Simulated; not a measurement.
SrHfN2 (R-3m) from a database of computed structures was relaxed with 3 functionals in a plane-wave code, cell and atoms free, the symmetry of the start kept (meshes: PBE 8×8×8, r2SCAN 8×8×8, PBEsol 8×8×8). (Simulation; spin polarisation is off.)

The PBE result:
```xyz
4
Lattice="1.6795 0.9697 5.9199 -1.6795 0.9697 5.9199 0.0000 -1.9394 5.9199" Properties=species:S:1:pos:R:3 pbc="T T T"
Sr    0.0000    0.0000    0.0000
Hf    0.0000    0.0000    8.8799
N     0.0000    0.0000    4.1380
N     0.0000    0.0000   13.6218
```

The symmetry is R-3m (No. 166, trigonal); a = 3.359 Å, c = 17.760 Å in the conventional setting, 14.46 Å³ an atom. Around Sr lie 6 N at 2.63 Å; around Hf lie 6 N at 2.27 Å; around N lie 3 Hf at 2.27 Å and 3 Sr at 2.63 Å.

**Question.** Order the functionals by the relaxed volume, smallest first.
A. r2SCAN
B. PBEsol
C. PBE

**Answer.** B (13.99 Å³/atom), A (14.27 Å³/atom), C (14.46 Å³/atom).

**Question.** How does the cell change with r2SCAN?

**Answer.** a = 3.341 Å, c = 17.711 Å; the volume differs by -1.3 % from PBE's. Sr is surrounded by 6 N at 2.63 Å; Hf is surrounded by 6 N at 2.26 Å; N is surrounded by 3 Hf at 2.26 Å and 3 Sr at 2.63 Å.

**Question.** What lattice does PBEsol give?

**Answer.** a = 3.320 Å, c = 17.582 Å; the volume differs by -3.3 % from PBE's. Around Sr lie 6 N at 2.60 Å; around Hf lie 6 N at 2.24 Å; around N lie 3 Hf at 2.24 Å and 3 Sr at 2.60 Å.

**Question.** Held at the r2SCAN cell, what mean stress does PBE find, and does its sign point to its own minimum?

**Answer.** Yes. PBE +2.33 GPa, and its relaxed volume is +1.4 % from r2SCAN's. Compression counts positive, so a positive stress asks for a larger cell.

Wall time of the runs with 4 atoms in the input: PBE band structure, 4.3 s; PBE relaxation, 8.7 s; PBEsol relaxation, 19 s; r2SCAN relaxation, 40 s. They ran on 2 threads of Arm Neoverse V2. Launch command: `dft run input.yaml --threads 2 --pin off --max-ram 2211MiB --backend cpu --events-out ev --progress --plain --runs-dir out`. Each time covers all that its run computed. The hosts were shared, so the times are rough. The program was a development build.
